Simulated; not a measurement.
A calculation with the unnamed code. Plane-wave DFT: an element X is put into a periodic supercell of the crystal below and the atoms relax. X is one of the candidates, and is told by the neutral defect's formation energy over the elements (uncorrected), its moments where the run had spin, and its relaxed neighbours, eight at most.

```
cell
1.0
     4.3428    0.0000    0.0025
     0.0000    3.7110    0.0000
    -1.9523    0.0000    5.7584
Gd H O
2 2 4
Direct
  0.3327 0.7500 0.1901
  0.6673 0.2500 0.8099
  0.9801 0.7500 0.5748
  0.0199 0.2500 0.4252
  0.7643 0.7500 0.0471
  0.2357 0.2500 0.9529
  0.7532 0.7500 0.5613
  0.2468 0.2500 0.4387
```

- host atoms in supercell: 16
- functional: r2SCAN
- wave cutoff: 500 eV
- k mesh: 2, 2, 2
- k shift: 0.5, 0.5, 0.5 mesh steps
- gaussian smearing: 0.02 eV
- start displacement: 0.03 angstrom
- electrons started on: no chosen atoms
- candidate elements: F, Mg, S, Ti, Cu, Bi
- found formation energy: 6.401 eV
- found moment change of cell: -7 muB
- found absolute moment of cell: 21.22 muB
- found largest move from host sites: 0.481 angstrom
- found added atom moment: 0 muB

```
supercell vector  supercell times a (host cell vectors)  supercell times b (host cell vectors)  supercell times c (host cell vectors)
               A                                      1                                      1                                      0
               B                                      1                                     -1                                      0
               C                                      0                                      0                                     -1
```

| change element | change kind | change place a (host cell vectors) | change place b (host cell vectors) | change place c (host cell vectors) |
| --- | --- | --- | --- | --- |
| X | on Gd | 1.3327 | -0.25 | -0.8099 |

```json
{"found neighbour element": "O", "found neighbour distance (angstrom)": "2.216"}
{"found neighbour element": "O", "found neighbour distance (angstrom)": "2.238"}
{"found neighbour element": "O", "found neighbour distance (angstrom)": "2.282"}
{"found neighbour element": "O", "found neighbour distance (angstrom)": "2.393"}
{"found neighbour element": "O", "found neighbour distance (angstrom)": "2.58"}
{"found neighbour element": "O", "found neighbour distance (angstrom)": "2.705"}
{"found neighbour element": "O", "found neighbour distance (angstrom)": "2.827"}
{"found neighbour element": "H", "found neighbour distance (angstrom)": "2.848"}
```

Problem. Which element is X?

Solution. Bi.

Caveats: Gd without a U keeps its half-filled shell, but its 4f levels lie too near the Fermi level; open f or d shells may hold a state above the lowest; one random start near the defect, so other minima are possible; the supercell is small.

Run times: 4 timed runs behind this (inputs of 8 to 16 atoms) took 7.8 s to 2.1 min of wall time each, on 8 threads of Arm Neoverse V2. Of these: r2SCAN single point (16 atoms), 7.8 s; r2SCAN cell relaxation (8 atoms), 89 s; r2SCAN relaxation (16 atoms), 2.1 min. Launch command: `dft run input.yaml --threads 8 --pin off --max-ram 14336MiB --backend cpu --events-out ev --progress --plain --runs-dir out`. Each time covers all that its run computed. The machines were shared, and the program was a development build.
